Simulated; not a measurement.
Na3N

```
CELL_PARAMETERS angstrom
4.74596 0.00000 0.00000
0.00000 4.74596 0.00000
0.00000 0.00000 4.74596
ATOMIC_POSITIONS crystal
Na 0.50000 0.00000 0.00000
Na 0.00000 0.00000 0.50000
Na 0.00000 0.50000 0.00000
N 0.00000 0.00000 0.00000
```

Atom numbers follow the list: Na1, Na2, Na3, N4.

Structure from Materials Project entry mp-2639 (possibly hypothetical), not relaxed further.

Methods: DFT, r2SCAN, all-electron LAPW, scalar-relativistic; DFT, r2SCAN, PAW with the program's default frozen-core files, scalar-relativistic.

For LAPW: a Γ-centred 8×8×8 k mesh, Fermi–Dirac smearing of 0.03 eV, basis error target 1 meV/atom, no spin polarisation. PAW takes a cutoff of 500 eV at this cell (files made with PBE, cores remade for this functional). The runs share mesh, smearing and spin set-up. Values come from LAPW unless marked.

```json
{
 "Pressure at this cell": "-0.55 GPa",
 "Band gap": "none at this level of theory (metallic, semimetallic, or a small gap that the functional closes)",
 "Bader charges (from the PAW run)": "Na1 +0.73, N4 -2.19 e",
 "Volume per atom": "26.72 Å³"
}
```

Give the computed value. Löwdin charges (with 0.17 e of the cell spilling out of the atomic basis, so their sizes and signs hang on that basis).

Na1 0.53, N4 -1.41 e.

Density of states at the Fermi level (0.2 eV bin): what does the calculation give?

0.05 states/eV per cell.

Of two timed runs behind this (inputs of 4 atoms), the shorter took 32 s of wall time and the longer 50 s, on one thread (processor not recorded). Launch command: `dft run input.yaml --threads 1 --pin off --max-ram 4096MiB --backend cpu --events-out ev --progress --plain --runs-dir out`. The program was a development build.
